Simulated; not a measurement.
The system is CaGe2Pd2.

```
Pd Ge Ca
1.0
    -2.15458    2.15458    5.05605
     2.15458   -2.15458    5.05605
     2.15458    2.15458   -5.05605
Pd Ge Ca
2 2 1
Direct
  0.25000 0.75000 0.50000
  0.75000 0.25000 0.50000
  0.62379 0.62379 0.00000
  0.37621 0.37621 0.00000
  0.00000 0.00000 0.00000
```

The cell is a database's computed one.

Base run:

- Program: an electronic-structure code
- Functional: PBE
- Potentials or basis: built-in PAW
- Cutoff: 420 eV (not typed: the program's choice for these potentials)
- k mesh: 9 × 9 × 9
- Occupations: gaussian, width 0.014 eV
- Spin: no spin polarisation

Its results: band gap on the k mesh none (metal or under the smearing width); pressure 2.6 GPa; largest force 0.084 eV/Å.

**Question.** The run is repeated on the same cell with these changes: functional from PBE to r2SCAN; cutoff from 420 eV (not typed: the program's choice for these potentials) to 500 eV (not typed: the program's choice for these potentials); occupations from gaussian, width 0.014 eV to fermi-dirac, width 0.05 eV. What comes out?

**Answer.** Band gap on the k mesh none (metal or under the smearing width); pressure -0.1 GPa; largest force 0.005 eV/Å.

Caveats: the PAW data sets come from PBE, with cores solved anew for the run's functional, which leaves a small shift of forces and pressure (some runs).

Wall times with 5 atoms in the input: PBE single point, 7.5 s; r2SCAN band structure, 31 s. They ran on 2 threads of Intel Xeon Platinum 8259CL (Skylake/Cascade Lake). Launch command: `dft run input.yaml --threads 2 --pin off --max-ram 5632MiB --backend cpu --events-out ev --progress --plain --runs-dir out`. Each time covers all that its run computed. The hosts were shared, so the times are rough. The program was a development build.
